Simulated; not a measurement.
Clean, relaxed (110) surface of Al2Ru, space group I4/mmm (No. 139) (top face towards +c; atoms held fixed, by place in the list: 1, 2, 3, 4, 5, 6):

```xyz
12
Lattice="4.4149 0.0000 0.0000 -2.2075 4.2225 0.0000 0.0000 0.0000 23.6224" Properties=species:S:1:pos:R:3 pbc="T T T"
Al    2.2075    2.8789    8.5000
Al    0.0000    1.3435    8.5000
Ru    2.2075    0.0000    8.5000
Al    0.0000    2.8789   10.7075
Al    2.2075    1.3435   10.7075
Ru    0.0000    0.0000   10.7075
Al    2.2075    2.8884   12.9188
Al    0.0000    1.3341   12.9188
Ru    2.2075    0.0000   12.8802
Al    0.0000    2.8650   15.1517
Al    2.2075    1.3575   15.1517
Ru    0.0000    0.0000   15.0323
```

Computed with DFT r2SCAN, scalar-relativistic, plane waves, PAW. Settings: cutoff 500 eV, Γ-centred mesh 7×7×1 on the computed 12-atom cell, Gaussian smearing of 0.10 eV; no spin polarisation. The cell repeats along c with a dipole correction in the vacuum.

Na (atom) is adsorbed on the top face, one adsorbate per 18.6 Å², and relaxed from 2 starting sites (fractions of a and b). E_ads counts from the clean slab and the free adsorbate (spin-polarised where it has unpaired electrons); negative means bound. Heights count from the highest slab atom after relaxation. Δφ is the top face's. Δp counts per cell along +c. Bonded neighbours lie within 1.25 times the sum of covalent radii (1.35 for H) and, on that scale, within 12 % of the closest. With the adsorbate the cell is lengthened along c to keep the vacuum.

| start | ends at | E_ads (eV) | height (Å) | shortest contact | Δφ (eV) | Δp (e·Å) |
| --- | --- | --- | --- | --- | --- | --- |
| top (Al) at (0.66, 0.32) | (0.50, 0.00), 4 bonded neighbours (Al and Ru) | -1.61 | 2.62 | Na–Al 2.95 Å | -2.44 | +0.248 |
| hollow (Al-Al-Ru) at (0.67, 0.00) | (0.00, 0.00), 1 bonded neighbour (Ru) | -1.73 | 2.53 | Na–Ru 2.72 Å | -2.31 | +0.237 |

Among the sites tried, the lowest end comes from the hollow (Al-Al-Ru) at (0.67, 0.00) start; other sites may lie lower.

Each end is the local minimum or symmetric point that its start leads to. The slab is only 6.6 Å thick, so the energies aren't converged with thickness.

The adsorbed runs have no spin polarisation, so weakly bound open-shell ends lie too high.

Cost: 3 runs of about 28 core-minutes in all, on Intel Xeon 6975P-C (Granite Rapids) (shared hosts).